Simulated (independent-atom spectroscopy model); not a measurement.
Peak areas are calculated for a homogeneous solid (computed cross sections, dipole angular factors, TPP-2M paths, tabulated binding energies of the elements, no chemical shifts). The TPP-2M gap parameter is set to 0, which shortens the paths if the solid is an insulator. Listed are full shells bound by more than 14 eV, with kinetic energy above 150 eV and area above 1 % of the strongest (a doublet is listed only if both partners pass the cuts on binding and kinetic energy, and then whole if its stronger partner passes 1 %); Auger lines and the 2s levels of N, O and F are left out, and shallow levels are bands in real solids. Conditions: photon energy 1486.7 eV, 54.7° between source and analyser; density 8.36 g/cm³.

Question: Every element of the compound shows at least one peak. Which elements are present, and in what ratio?

| binding energy (eV) | relative intensity |
| --- | --- |
| 54.6 | 12.1 |
| 55.5 | 8.3 |
| 73.5 | 11.1 |
| 94.6 | 4.4 |
| 117.8 | 100.0 |
| 122.2 | 78.4 |
| 136.0 | 4.5 |
| 160.7 | 25.3 |
| 166.5 | 13.1 |
| 229.6 | 11.7 |
| 385.0 | 93.0 |
| 405.7 | 62.6 |
| 609.5 | 39.0 |
| 720.5 | 12.1 |
| 846.2 | 9.9 |

In this model the signal per atom, relative to the largest, is 0.253 for the peak at 160.7, 1.00 for the peak at 117.8.

Answer: TlSe. Assignments: 54.6 Se 3d5/2, 55.5 Se 3d3/2, 73.5 Tl 5p3/2, 94.6 Tl 5p1/2, 117.8 Tl 4f7/2, 122.2 Tl 4f5/2, 136.0 Tl 5s, 160.7 Se 3p3/2, 166.5 Se 3p1/2, 229.6 Se 3s, 385.0 Tl 4d5/2, 405.7 Tl 4d3/2, 609.5 Tl 4p3/2, 720.5 Tl 4p1/2, 846.2 Tl 4s. Intensity over signal per atom gives Se 25.3/0.253 ≈ 100, Tl 100.0/1.00 ≈ 100, in the ratio 1 : 1.
